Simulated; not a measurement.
**A point defect in HfO2: Li interstitial**

What does a Li interstitial cost in HfO2, and how do its neighbours move? It is set in a cell of 24 host atoms.

Program: an electronic-structure code. Level of theory: DFT PBE, scalar-relativistic, plane waves, PAW. These are calculated values, not measurements.

5 further runs of the same task are left out: 2 that didn't finish, 3 set aside as unsound or not needed.

### Step 1. The structure to begin with

The structure is monoclinic, space group P2_1/c (No. 14). The conventional cell has a = 5.161 Å, b = 5.212 Å, c = 5.352 Å, α = 90.00°, β = 99.67°, γ = 90.00°. Hf (site symmetry 1) has 7 O at 2.05 to 2.27 Å in its first shell of neighbours. Around O (site symmetry 1) lie 4 Hf at 2.16 to 2.27 Å. O (site symmetry 1) has 3 Hf at 2.05 to 2.15 Å in its first shell of neighbours.

Structure file:

```cif
data_structure
_symmetry_space_group_name_H-M 'P2_1/c'
_symmetry_Int_Tables_number 14
_cell_length_a 5.1609
_cell_length_b 5.2122
_cell_length_c 5.3518
_cell_angle_alpha 90.000
_cell_angle_beta 99.666
_cell_angle_gamma 90.000
_cell_volume 141.92
loop_
_atom_site_label
_atom_site_type_symbol
_atom_site_symmetry_multiplicity
_atom_site_Wyckoff_symbol
_atom_site_fract_x
_atom_site_fract_y
_atom_site_fract_z
_atom_site_occupancy
Hf1 Hf 4 e 0.27573 0.45707 0.70837 1
O1 O 4 e 0.44918 0.74278 0.97666 1
O2 O 4 e 0.06713 0.32867 0.34840 1
```

It goes back to an entry of the Materials Project.

This cell was relaxed beforehand with the same method: volume 11.83 Å³/atom, gap on the mesh 4.04 eV.

The perfect supercell (rows 1 0 1; -1 1 0; -1 -1 0 in vectors of this cell) comes from an earlier run at this level (24 atoms, E(σ→0) -134893.4385 eV, gap 4.31 eV on its own mesh).

### Step 2. Making the defect

The extra atom is put at (0.542, 0.188, 0.188) of the supercell, the middle of a void of radius 1.97 Å. A small random displacement (spread 0.06 Å) lets the symmetry of the site break. Its neighbours are 1 Hf at 1.97 Å, 1 O at 2.00 Å, 1 O at 2.01 Å, 1 O at 2.02 Å, 1 O at 2.23 Å.

### Step 3. Relaxation at the host's cell

input.yaml reads:

```yaml
crystal:
  lattice:
    - [4.2677684493, 0.0, 5.2713767281]
    - [-5.1608917111, 5.2122247887, 0.0053656089]
    - [-5.1608917111, -5.2122247887, 0.0053656089]
  atoms:
    - { symbol: Hf, position: [0.7083664605, 0.9448497848, 0.487783641] }
    - { symbol: Hf, position: [0.7083664605, 0.4448497848, 0.987783641] }
    - { symbol: Hf, position: [0.7916335395, 0.012216359, 0.0551502152] }
    - { symbol: Hf, position: [0.7916335395, 0.512216359, 0.5551502152] }
    - { symbol: Hf, position: [0.2916335395, 0.5551502152, 0.012216359] }
    - { symbol: Hf, position: [0.2916335395, 0.0551502152, 0.512216359] }
    - { symbol: Hf, position: [0.2083664605, 0.487783641, 0.4448497848] }
    - { symbol: Hf, position: [0.2230181965, 0.9937542906, 0.9540664888], spin: 0.167 }
    - { symbol: O, position: [0.9766585741, 0.1351317723, 0.392347162] }
    - { symbol: O, position: [0.9766585741, 0.6351317723, 0.892347162] }
    - { symbol: O, position: [0.5233414259, 0.607652838, 0.3648682277] }
    - { symbol: O, position: [0.5233414259, 0.107652838, 0.8648682277] }
    - { symbol: O, position: [0.0233414259, 0.3648682277, 0.107652838] }
    - { symbol: O, position: [0.0233414259, 0.8648682277, 0.607652838] }
    - { symbol: O, position: [0.4955487698, 0.8921754185, 0.1338232607], spin: 0.167 }
    - { symbol: O, position: [0.4766585741, 0.392347162, 0.6351317723] }
    - { symbol: O, position: [0.3484001833, 0.8049685464, 0.4763016396] }
    - { symbol: O, position: [0.3297927875, 0.3087305847, 0.9688563506], spin: 0.167 }
    - { symbol: O, position: [0.1515998167, 0.5236983604, 0.6950314536] }
    - { symbol: O, position: [0.1515998167, 0.0236983604, 0.1950314536] }
    - { symbol: O, position: [0.6515998167, 0.6950314536, 0.0236983604] }
    - { symbol: O, position: [0.6619592352, 0.2016315542, 0.5233294585], spin: 0.167 }
    - { symbol: O, position: [0.8484001833, 0.9763016396, 0.8049685464] }
    - { symbol: O, position: [0.8599524034, 0.4625601664, 0.3252097587], spin: 0.167 }
    - { symbol: Li, position: [0.5364551437, 0.1955556615, 0.1793529095], spin: 0.167 }
  host:
    lattice:
      - [5.1608917111, 0.0, -0.0053656089]
      - [0.0, 5.2122247887, 0.0]
      - [-0.8931232618, 0.0, 5.276742337]
    atoms:
      - { symbol: Hf, position: [0.2757330348, 0.4570661439, 0.7083664605] }
      - { symbol: Hf, position: [0.7242669652, 0.9570661439, 0.7916335395] }
      - { symbol: Hf, position: [0.7242669652, 0.5429338561, 0.2916335395] }
      - { symbol: Hf, position: [0.2757330348, 0.0429338561, 0.2083664605] }
      - { symbol: O, position: [0.4491796398, 0.7427846103, 0.9766585741] }
      - { symbol: O, position: [0.5508203602, 0.2427846103, 0.5233414259] }
      - { symbol: O, position: [0.5508203602, 0.2572153897, 0.0233414259] }
      - { symbol: O, position: [0.4491796398, 0.7572153897, 0.4766585741] }
      - { symbol: O, position: [0.0671299973, 0.3286669069, 0.3484001833] }
      - { symbol: O, position: [0.9328700027, 0.8286669069, 0.1515998167] }
      - { symbol: O, position: [0.9328700027, 0.6713330931, 0.6515998167] }
      - { symbol: O, position: [0.0671299973, 0.1713330931, 0.8484001833] }
basis:
  ecutwfc: 420
  xc_grid: 2
kpoints:
  mp_grid: { grid: [2, 2, 2], shift: [0.5, 0.5, 0.5] }
hamiltonian:
  xc: pbe
scf:
  occupations: { method: gaussian, width: 0.01 }
output:
  forces: true
  stress: false
  eigenvalues: true
  populations: true
  charged_corrections: { defect_position: [0.54166667, 0.1875, 0.1875] }
  write_density: true
  write_potential: true
  elf: true
  volumetric_format: npy
magnetization:
  spin_polarized: true
relax:
  adjacent_minimum: "off"
  f_tol: 0.025
  max_steps: 45
```

Run with:

```sh
dft run input.yaml --threads 4 --pin off --max-ram 10240MiB --backend cpu --events-out ev --progress --plain --runs-dir out
```

Q: Predict the outcome of this session. Wanted: formation energy, neutral; moment, neutral; nearest atoms after relaxation, one image of each, neutral.

The runs gave:

| quantity | value |
| --- | --- |
| formation energy, neutral | 1.41 eV |
| moment, neutral | 0.50 μB |
| nearest atoms after relaxation, one image of each, neutral | 1 O at 1.82 Å, 1 O at 1.89 Å, 1 O at 2.05 Å, 1 O at 2.09 Å, 1 O at 2.22 Å |

Forming the neutral defect takes 1.41 eV with the elements as reservoirs. The neutral defect changes the cell's moment by 0.50 μB (a fraction, from partly filled bands of the small cell). With 24 host sites the defect feels its images, so energies are good to tenths of an eV at best. Other minima may exist. Where the defect's electrons or holes spill into a band, band filling in so small a cell adds more. Spin-orbit coupling is left out for Hf.

Timing: 5 of the runs behind this (1 unconverged or failed) lasted 7.7 s to 10 min of wall time each (median 2.9 min), on 4 threads of Intel Xeon Platinum 8259CL (Skylake/Cascade Lake) or Intel Xeon at 2.5 GHz (Skylake/Cascade Lake). Of these: PBE single point (24 atoms), 7.7 s; PBE cell relaxation (12 atoms), 2.9 min; PBE relaxation (25 atoms), 5.6 min. The times give a sense of scale, and aren't a controlled comparison. The machines were shared with other jobs. The program was a development build.
